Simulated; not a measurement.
**SnSb (Stistaite) under changes of volume**

One of the cells (28.704 Å³/atom); the others are scaled copies at fixed shape and fractional positions:

```xyz
2
Lattice="2.1534 1.2433 3.5737 -2.1534 1.2433 3.5737 0.0000 -2.4865 3.5737" Properties=species:S:1:pos:R:3 pbc="T T T"
Sb    0.0000    0.0000    5.3606
Sn    0.0000    0.0000    0.0000
```

* Program: an electronic-structure code
* Functional: PBE0
* Potentials or basis: built-in PAW
* Cutoff: 420 eV (not typed: the program's choice for these potentials)
* k mesh: 4 × 4 × 4
* Occupations: fermi-dirac, width 0.05 eV
* Spin: no spin polarisation

```tsv
volume (Å³/atom)	energy over the lowest point (meV/atom)	pressure (GPa)
26.982	11.70	3.2
27.556	?	?
28.130	0.00	0.2
28.704	1.62	-1.1
29.278	7.44	-2.2
29.852	17.01	-3.2
30.426	29.92	-4.0
```

What does the run at 27.556 Å³/atom give?

Energy over the lowest point 3.16 meV/atom; pressure 1.6 GPa.

Worked out: A Birch-Murnaghan fit of order 3 (a polynomial in V^(-2/3)) to the other rows has its minimum at 28.21 Å³/atom with B0 = V·E''(V) = 64 GPa and B' = 4.9 at fixed shape and positions, which overstates the stiffness. It gives 3.17 meV/atom at 27.556 Å³/atom, against the run's 3.16, and -dE/dV = 1.6 GPa, against 1.6.

Energies are extrapolated to zero smearing.

Caveats: all runs use coarse meshes; the PAW data sets come from PBE, with cores solved anew for the run's functional, which leaves a small shift of forces and pressure; the thresholds are loose for stress.

Time and hardware: 7 timed runs behind this (PBE0 single point; inputs of 2 atoms) needed 14 to 17 s of wall time each (median 15 s), on 2 threads of AMD EPYC 7B13 (Zen 3). Launch command: `dft run input.yaml --threads 2 --pin off --max-ram 5632MiB --backend cpu --events-out ev --progress --plain --runs-dir out`. The hosts were shared with other jobs. The program was a development build.
